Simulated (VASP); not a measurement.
Runs of VASP 6.6.1 on MnI2. Symmetry: P-3m1, No. 164, trigonal system. The conventional cell has a = 4.160 Å, b = 4.160 Å, c = 6.820 Å, α = 90.00°, β = 90.00°, γ = 120.00°. Mn (site symmetry -3m) has 6 I at 2.95 Å as nearest neighbours. I (site symmetry 3m) has 3 Mn at 2.95 Å as nearest neighbours. 

```csv
level,spin,U,k mesh,further INCAR settings,gap on the mesh (eV),pressure (GPa),moment (μB),largest force (eV/Å)
PBEsol,"collinear, ferromagnetic start",-,6 × 6 × 2,ALGO = Normal; EDIFF = 1e-06,1.16,-2.6,(c),0.52
PBEsol+U,"collinear, ferromagnetic start",Mn d U = 6 eV,6 × 6 × 2,ALGO = Normal; EDIFF = 1e-06,(a),-0.8,10.00,0.23
PBEsol+U,"collinear, ferromagnetic start",Mn d U = 4 eV,9 × 9 × 3,ALGO = Normal; EDIFF = 1e-06,2.51,-1.3,10.00,0.31
PBEsol+U,"non-collinear, ferromagnetic start, SOC",Mn d U = 4 eV,6 × 6 × 2,ALGO = Normal; EDIFF = 1e-06; ISYM = 0,-,-1.2,10.00,0.30
PBEsol,off,-,6 × 6 × 2,ALGO = Normal; EDIFF = 1e-06,none,-9.8,-,(b)
```

Alike in all rows: task single point; potentials or basis VASP PAW PBE potentials, release 64 (Mn_pv, I); cell as given; cutoff (eV) 450; smearing gaussian 0.05 eV.

Task: Estimate the missing entries.

Result: (a) 2.89; (b) 1.84; (c) 0.00.

Caveats: the PAW data sets were made with another functional, which shifts forces and pressure a little; the cell's inner coordinates are idealised or old, which leaves forces on the atoms; this functional lacks dispersion, which binds the layers, so the pressure and a relaxed spacing across them are unreliable; spin-orbit coupling is left out, which moves the levels of the heavy elements (some runs); an odd mesh through Γ misses points on the zone boundary, where band edges often lie (some runs); semilocal functionals often make such compounds metallic where correlation or magnetic order opens a gap, which also shifts bond lengths (some runs).

A k mesh can miss the band edges, and rows without SOC leave out spin-orbit coupling on I.

A gap of «none» marks a metal or a gap under the smearing width.

Wall time of the runs with 6 atoms in the input: PBEsol single point (2 runs), 96 s to 4.1 min each; PBEsol+U single point (2 runs), 4.3 to 11 min each; PBEsol+U single point with spin-orbit coupling, 64 min. They ran on one MPI rank of Intel Xeon Platinum 8488C (Sapphire Rapids). Launch command of the longest: `mpirun -np 1 vasp_ncl > vasp.out`. Each time covers all that its run computed. The hosts were shared with other jobs, which can slow a run.
